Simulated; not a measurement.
Gradients around a point defect in CdI2 with Br replacing I

Defect: Br replacing I, neutral cell, 36 atoms; a supercell of CdI2 (space group P-3m1) built from a computed structure from the Materials Project (it need not be an observed phase), with all atoms left at the host's positions.

Space group P3m1 (No. 156); a = 8.5774, c = 21.8468 Å, γ = 120.00°.

| site | Wyckoff | site symmetry | x | y | z |
| --- | --- | --- | --- | --- | --- |
| Cd1 | 3d | .m. | 0.1667 | 0.8333 | 0.3331 |
| Cd4 | 1c | 3m. | 0.6667 | 0.3333 | 0.3331 |
| Cd5 | 1a | 3m. | 0.0000 | 0.0000 | 0.6669 |
| Cd6 | 3d | .m. | 0.0000 | 0.5000 | 0.6669 |
| Cd9 | 3d | .m. | 0.8333 | 0.6667 | 0.0000 |
| Cd11 | 1b | 3m. | 0.3333 | 0.6667 | 0.0000 |
| I13 | 1a | 3m. | 0.0000 | 0.0000 | 0.0789 |
| I14 | 3d | .m. | 0.0000 | 0.5000 | 0.0789 |
| Br | 1a | 3m. | 0.0000 | 0.0000 | 0.4117 |
| I18 | 3d | .m. | 0.0000 | 0.5000 | 0.4117 |
| I21 | 3d | .m. | 0.1667 | 0.8333 | 0.9211 |
| I24 | 1c | 3m. | 0.6667 | 0.3333 | 0.9211 |
| I25 | 3d | .m. | 0.1667 | 0.8333 | 0.5883 |
| I28 | 1c | 3m. | 0.6667 | 0.3333 | 0.5883 |
| I29 | 3d | .m. | 0.8333 | 0.6667 | 0.2544 |
| I31 | 1b | 3m. | 0.3333 | 0.6667 | 0.2544 |
| I33 | 3d | .m. | 0.8333 | 0.6667 | 0.7456 |
| I35 | 1b | 3m. | 0.3333 | 0.6667 | 0.7456 |

One atom of each set is listed.

Level of theory: DFT, PBE, plane waves and PAW, scalar-relativistic, 420 eV cutoff, Γ-centred 3×3×1 k-points, Fermi–Dirac smearing 0.01 eV.

V_zz is the principal component of the electric field gradient with the largest magnitude, η = (V_xx − V_yy)/V_zz and C_Q = eQV_zz/h.

Moments used: Q(79Br) = 308.7 mb; Q(127I) = -688.2 mb. A dash for C_Q marks nuclei without such a moment.

The last gradient column comes from a run on the pure host: its own cell of 9 atoms at the same lattice, PBE, 8×8×2 k-points, atoms as given. Small differences can come from the two k-meshes.

Question: List the sites by distance from the defect with their parameters.

Answer: The run is not spin-polarised.

```
site  atoms alike  distance (Å)  V_zz (10²¹ V/m²)     η  C_Q (MHz)  V_zz (η) in the pure host
  Br            1          0.00             -2.77  0.00      -20.7             I -6.33 (0.00)
 Cd1            3          3.01              1.80  0.10          –                0.15 (0.00)
 I29            3          4.24             -5.72  0.45       95.2               -6.13 (0.00)
 I18            3          4.29             -7.28  0.33        121               -6.33 (0.00)
 I25            3          4.58             -6.37  0.03        106               -6.33 (0.00)
 Cd4            1          5.24              0.17  0.00          –                0.15 (0.00)
 Cd5            1          5.57              0.16  0.00          –                0.15 (0.00)
 I31            1          6.03             -6.27  0.00        104               -6.13 (0.00)
 I28            1          6.28             -6.11  0.00        102               -6.33 (0.00)
Cd11            1         10.27              0.12  0.00          –                0.11 (0.00)
 I24            1         11.81             -6.01  0.00        100               -6.04 (0.00)
```

The nearest sites are listed, then the nearest (where missing) and the farthest of each element: 11 of 18 sites, with |V_zz| up to 6.14 on the others.

Against the pure host, among the host's own atoms, the gradient tensor moves most on I29 at 4.24 Å, by 2.97 along its most changed direction (V_zz from -6.13 to -5.72); on I24, the farthest listed (11.81 Å), it moves by 0.03. On Cd1 the largest value lies along another axis than in the host, so the two V_zz can't be compared directly.

The impurity has 3 Cd at 3.01 Å.

The defect repeats with the cell of 36 atoms, so it feels its images. I18, Cd4, I31, I28, Cd11 and I24 lie about as near to a second image as to the first, so V_zz and η there (zeros too) aren't those beside a lone defect. Without spin–orbit coupling the gradients at and beside I can be off by some per cent, at some sites by more. The neighbours have not yet relaxed around the defect (largest force 0.61 eV/Å), and relaxing can change the values around it severalfold.

Time and hardware: of two timed runs behind this (inputs of 9 to 36 atoms), the shorter took 57 s of wall time and the longer 98 s, on 1 to 4 threads of Arm Neoverse V1. Launch command of the longer: `dft run input.yaml --threads 4 --pin off --max-ram 8192MiB --backend cpu --events-out ev --progress --plain --runs-dir out`. The machines were shared, and the program was a development build.
